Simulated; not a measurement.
LaHg: levels along high-symmetry lines

```
La Hg
1.0
     3.83700    0.00000    0.00000
     0.00000    3.83700    0.00000
     0.00000    0.00000    3.83700
La Hg
1 1
Direct
  0.50000 0.50000 0.50000
  0.00000 0.00000 0.00000
```

Atom numbers follow the list: La1, Hg2.

The conventional cell has a = 3.837 Å, b = 3.837 Å, c = 3.837 Å, α = 90.00°, β = 90.00°, γ = 90.00°. La (atom 1) has 8 Hg at 3.32 Å as nearest neighbours. Hg (atom 2) has 8 La at 3.32 Å as nearest neighbours.

The cell is COD entry 1523850, as deposited and not checked against the literature; nothing was relaxed.

Spin–orbit coupling is left out, though it moves levels of the heavy atoms by tenths of an eV or more.

Level of theory: DFT, PBE, all-electron LAPW, scalar-relativistic.

Sampling and basis: a Γ-centred 11×11×11 k mesh, Fermi–Dirac smearing of 0.08 eV, basis error target 1 meV/atom, no spin polarisation.

Points in fractions of the reciprocal vectors of this cell: Γ (0, 0, 0), X (0, 0.5, 0), M (0.5, 0.5, 0), R (0.5, 0.5, 0.5). The path joins them by straight lines in the order Γ–X–M–Γ–R–X–R–M; legs that retrace an earlier one aren't tabulated. Energies are in eV from the Fermi level.

Task: Is there a gap?

Result: none: with an odd electron count and no spin polarisation the bands can't all be full, a metal in this set-up (spin order or a larger cell could open a gap).

Task: List the levels between -14 and 1.5 eV at the symmetry points.

Result: 
Γ: -7.67 (×2), -7.22 (×3), -7.07, -0.06 (×2), 1.47 (×3)
X: -7.55, -7.23 (×2), -7.18, -7.17, -4.42, -2.79, -0.20, 0.90 (×2)
M: -7.60, -7.56, -7.43 (×2), -6.88, -4.84, 0.24 (×2), 0.60, 1.47
R: -7.26 (×3), -6.87 (×2), -2.77, -2.20 (×3)

Run time: the run behind this (2 atoms in its input) took 15 s (wall time) on one thread of Intel Xeon 6975P-C (Granite Rapids), with a peak memory of 0.42 GiB. The command was `dft run input.yaml --threads 1 --pin off --max-ram 2048MiB --backend cpu --events-out ev --progress --plain --runs-dir out`. The host was shared with other jobs. The program was a development build.
